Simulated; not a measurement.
# HgPt: moving Hg off its site

HgPt, P4/mmm, a = 2.971 Å, c = 3.825 Å (as given, not relaxed at this level: 12.0 GPa). The structure is a COD entry; whether it is the stable form wasn't checked. The program: PBE, PAW, 420 eV, Γ-centred 16×16×12 mesh on 2 atoms, Gaussian smearing 0.15 eV; no spin polarisation.

```
CELL_PARAMETERS angstrom
2.97100 0.00000 0.00000
0.00000 2.97100 0.00000
0.00000 0.00000 3.82500
ATOMIC_POSITIONS crystal
Hg 0.00000 0.00000 0.00000
Pt 0.50000 0.50000 0.50000
```

Atom 1 (Hg) moves by x along the unit vector (0.000, 0.000, 1.000), with its periodic images; all else is held. y is the free energy of the cell over the start, F the force along the path summed over the moved atoms. Symmetry makes y even in x.

```
  x (Å) y (meV) F (eV/Å)
-0.3000        ?         ?
-0.1500    113.2      1.52
 0.0000      0.0      0.00
 0.0750     28.2     -0.75
 0.2250    256.7     -2.31
 0.2625    351.1     -2.72
```

**Question.** Fit y = c2 x² + c4 x⁴ to the energies of the other rows, give the force constant, and predict energy and force of the missing row.

**Answer.** Least squares on the rows shown. y = 5001.2 x² + 1367.4 x⁴. The force constant is 2 c2 = 10.0 eV/Å², for the cell as given, at 12.0 GPa (for all images moving together, not for a lone atom). The force −dy/dx at the missing row is 3.15 eV/Å (computed 3.14). At x = -0.3000 the fit asked for gives 461.2 meV. The run gave 461.0 meV, so the fit is 0.2 meV too high, a small miss on the scale of the series.

Spin–orbit coupling is left out, which can shift energies with elements as heavy as these.

Cost: 6 of the runs behind this (PBE single point; inputs of 2 atoms) needed 17 to 31 s of wall time each (median 30 s), on one thread (processor not recorded). The program was a development build.
